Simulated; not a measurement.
Runs of the program on TiSi. The structure is orthorhombic, space group Amm2 (No. 38). The conventional cell has a = 3.799 Å, b = 3.613 Å, c = 4.279 Å, α = 90.00°, β = 90.00°, γ = 90.00°. Ti (site symmetry mm2) is surrounded by 8 Si at 2.62 to 2.90 Å and 4 Ti at 2.80 Å. Around Si (site symmetry mm2) lie 8 Ti at 2.62 to 2.90 Å and 4 Si at 2.80 Å. The cell comes from a database or a generator and needn't be the stable form of this composition.

```tsv
level	share of exact exchange	gap on the mesh (eV)	pressure (GPa)	largest force (eV/Å)
r2SCAN0 form with a typed share of exact exchange	0.1	none	(b)	0.04
r2SCAN0 form with a typed share of exact exchange	0.15	none	-3.1	0.04
r2SCAN0	0.25	none	(a)	0.04
r2SCAN0 form with a typed share of exact exchange	0	none	-1.9	0.04
r2SCAN0 form with a typed share of exact exchange	0.5	-	-5.3	0.03
```

Alike in all rows: task single point; potentials or basis built-in PAW; no spin polarisation; cell as given; k mesh 4 × 6 × 6; cutoff (eV) 500; smearing fermi-dirac 0.05 eV; the mesh is coarse, so values aren't converged.

Problem. Fill in the values left out.

Solution. (a) -3.7; (b) -2.6.

Caveats: all runs use coarse meshes; the PAW data sets come from PBE, with cores solved anew for the run's functional, which leaves a small shift of forces and pressure; the thresholds are loose for stress (some runs).

A gap of «none» marks a metal or a gap under the smearing width.

Time and hardware: 5 timed runs behind this (inputs of 2 atoms) needed 2.6 to 50 s of wall time each (median 44 s), on 2 threads of Intel Xeon Platinum 8259CL (Skylake/Cascade Lake). Among them: r2SCAN0 single point, 44 s. Launch command: `dft run input.yaml --threads 2 --pin off --max-ram 5632MiB --backend cpu --events-out ev --progress --plain --runs-dir out`. The hosts were shared with other jobs. The program was a development build.
